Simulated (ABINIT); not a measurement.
Here is an ABINIT 10.8.3 (patched build) calculation.

File run.abi:

```
pp_dirpath "./"
pseudos "Tl.GGA_PBE-JTH.xml, Br.GGA_PBE-JTH.xml"

acell 3*1.0
rprim
     7.5211099760     0.0000000000     0.0000000000
     0.0000000000     7.5211099760     0.0000000000
     0.0000000000     0.0000000000     7.5211099760
ntypat 2
znucl 81 35
natom 2
typat 1 2
xcart
     0.0000000000     0.0000000000     0.0000000000
     1.9900000000     1.9900000000     1.9900000000 Angstrom

ecut 462.593566 eV
pawecutdg 34.0

kptopt 1
ngkpt 6 6 6
nshiftk 1
shiftk 0.0 0.0 0.0

ixc 11

nband 14
occopt 3
tsmear 0.05 eV

nstep 100
tolvrs 1.0e-9

iomode 3
prtwf 0
prtden 0
prteig 0
prtebands 0
```

Potentials or basis: JTH PAW PBE v2.0.

Launch:

```console
$ abinit run.abi > log 2>&1
```

Problem. What does it give for the band gap on the k mesh?

Solution. 1.86 eV, direct.

Caveat: spin-orbit coupling is left out, which as a rule narrows the gap of such compounds by several tenths of an eV. Expect the measured gap to be larger: semilocal functionals such as PBE lack the derivative discontinuity.

Time and hardware: the PBE single point behind this (2 atoms in its input) needed 14 s of wall time on one thread of Arm Neoverse V1. The host was shared with other jobs.
